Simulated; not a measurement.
**How much do the gradients of CdS with Na replacing Cd depend on the method?**

Cell: a supercell of CdS (zinc blende type, F-43m) built from an entry of the Crystallography Open Database (COD), with the ions relaxed around the defect (PBE).

```cif
data_NaCd26S27
_symmetry_space_group_name_H-M 'F-43m'
_symmetry_Int_Tables_number 216
_cell_length_a 17.4990
_cell_length_b 17.4990
_cell_length_c 17.4990
_cell_angle_alpha 90.000
_cell_angle_beta 90.000
_cell_angle_gamma 90.000
loop_
_atom_site_label
_atom_site_type_symbol
_atom_site_symmetry_multiplicity
_atom_site_Wyckoff_symbol
_atom_site_fract_x
_atom_site_fract_y
_atom_site_fract_z
Na Na 4 a 0.0000 0.0000 0.0000
Cd2 Cd 48 h 0.1660 0.9986 0.1660
Cd5 Cd 16 e 0.3330 0.8330 0.1670
Cd9 Cd 16 e 0.6666 0.6666 0.3334
Cd15 Cd 24 f 0.5000 0.6674 0.5000
S28 S 16 e 0.0854 0.9146 0.0854
S29 S 24 g 0.2500 0.9169 0.2500
S33 S 48 h 0.5836 0.7502 0.4164
S41 S 16 e 0.4167 0.5833 0.4167
S54 S 4 c 0.7500 0.2500 0.7500
```

One atom of each set is listed; the run and its k-mesh use a cell of 54 atoms with edges of 12.37, 12.37, 12.37 Å.

First run. Computed with an electronic-structure code: DFT, PBE, plane waves and PAW, scalar-relativistic, 420 eV cutoff, Γ-centred 2×2×2 k-points, Fermi–Dirac smearing 0.01 eV, cell charge -1.

| site | V_zz (10²¹ V/m²) | η |
| --- | --- | --- |
| Na | 0.00 | – |
| Cd2 | -3.19 | 0.49 |
| Cd5 | 0.74 | 0.00 |
| Cd9 | 0.47 | 0.00 |
| Cd15 | -0.58 | 0.82 |
| S28 | -8.49 | 0.00 |
| S29 | -0.94 | 0.31 |
| S33 | 0.41 | 0.74 |
| S41 | -0.13 | 0.00 |

Second run. The same atoms and settings, except that the functional is r2SCAN and the cutoff is 500 eV.

Problem. What does the second run give?

Solution. 

| site | V_zz | η | change of V_zz |
| --- | --- | --- | --- |
| Na | 0.00 | – | 0.00 |
| Cd2 | -3.42 | 0.47 | -0.23 |
| Cd5 | 0.79 | 0.00 | +0.05 |
| Cd9 | 0.50 | 0.00 | +0.03 |
| Cd15 | -0.64 | 0.82 | -0.06 |
| S28 | -7.99 | 0.00 | +0.50 |
| S29 | -0.93 | 0.29 | +0.01 |
| S33 | 0.40 | 0.62 | -0.01 |
| S41 | -0.12 | 0.00 | +0.01 |

The largest change of V_zz is on S28, from -8.49 to -7.99. In per cent, |V_zz| changes by +7 to +10 on Cd, -6 to -1 on S (all sites that start above 0.5). Other sites without a gradient aren't listed.

The defect repeats with the cell of 54 atoms, so it feels its images: sites between two images don't show the values beside a lone defect, and zeros or small values of η there can come from the images' arrangement. The relaxation keeps the site symmetry -43m of the start, so the impurity can't leave its site; a start off the site could end lower. A uniform background compensates the cell's charge.
For the first run: Without spin–orbit coupling (the program notes it for Cd) the gradients can shift by some per cent, and by up to a factor of two, as the program warns.
For the second run: Without spin–orbit coupling (the program notes it for Cd) the gradients can shift by some per cent, and by up to a factor of two, as the program warns.

Of two timed runs behind this (inputs of 54 atoms), the shorter took 1.7 min of wall time and the longer 1.8 min, on 4 threads of Arm Neoverse V2. Launch command: `dft run input.yaml --threads 4 --pin off --max-ram 8192MiB --backend cpu --events-out ev --progress --plain --runs-dir out`. The hosts were shared with other jobs. The program was a development build.
